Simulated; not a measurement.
Ti2Sn:

```
CELL_PARAMETERS angstrom
4.65300 0.00000 0.00000
-2.32650 4.02962 0.00000
0.00000 0.00000 5.70000
ATOMIC_POSITIONS crystal
Sn 0.66667 0.33333 0.75000
Sn 0.33333 0.66667 0.25000
Ti 0.00000 0.00000 0.50000
Ti 0.00000 0.00000 0.00000
Ti 0.66667 0.33333 0.25000
Ti 0.33333 0.66667 0.75000
```

| Quantity | Value |
| --- | --- |
| Program | unnamed code |
| Task | relaxation of cell and atoms |
| Functional | LDA |
| Potentials or basis | built-in PAW |
| Cutoff | 420 eV (not typed: the program's choice for these potentials) |
| k mesh | 7 × 7 × 5 |
| Occupations | fermi-dirac, width 0.05 eV |
| Spin | no spin polarisation |

At the start: volume 17.81 Å³/atom.

Question: Where does the relaxation end?

Answer: It ends after 7 steps and the volume is 17.15 Å³/atom (-3.7 %); space group P6_3/mmc (No. 194, to 0.05 Å).

Step by step:
```tsv
step	energy change (eV)	largest force (eV/Å)	volume (Å³)
1	0.0000	0.0000	106.87
2	-0.0821	0.0000	100.21
3	-0.1137	0.0000	103.17
4	-0.1143	0.0000	102.89
5	-0.1134	0.0000	102.89
6	-0.1134	0.0000	102.87
7	-0.1134	0.0000	102.87
```

Final structure:
```
Sn Ti
1.0
     4.64816    0.00000    0.00000
    -2.32408    4.02542    0.00000
     0.00000    0.00000    5.49791
Sn Ti
2 4
Direct
  0.66667 0.33333 0.75000
  0.33333 0.66667 0.25000
  0.00000 0.00000 0.50000
  0.00000 0.00000 0.00000
  0.66667 0.33333 0.25000
  0.33333 0.66667 0.75000
```

Caveat: the plane-wave basis is chosen anew once the cell has moved, so the energies of steps on either side of that aren't comparable; the PAW data sets come from PBE, with cores solved anew for the run's functional, which leaves a small shift of forces and pressure.

The LDA cell relaxation behind this (6 atoms in its input) took 56 s on 2 threads of Intel Xeon at 2.5 GHz (Skylake/Cascade Lake), with a peak memory of 0.49 GiB. Launch command: `dft run input.yaml --threads 2 --pin off --max-ram 5632MiB --backend cpu --events-out ev --progress --plain --runs-dir out`. The host was shared, so the time is rough. The program was a development build.
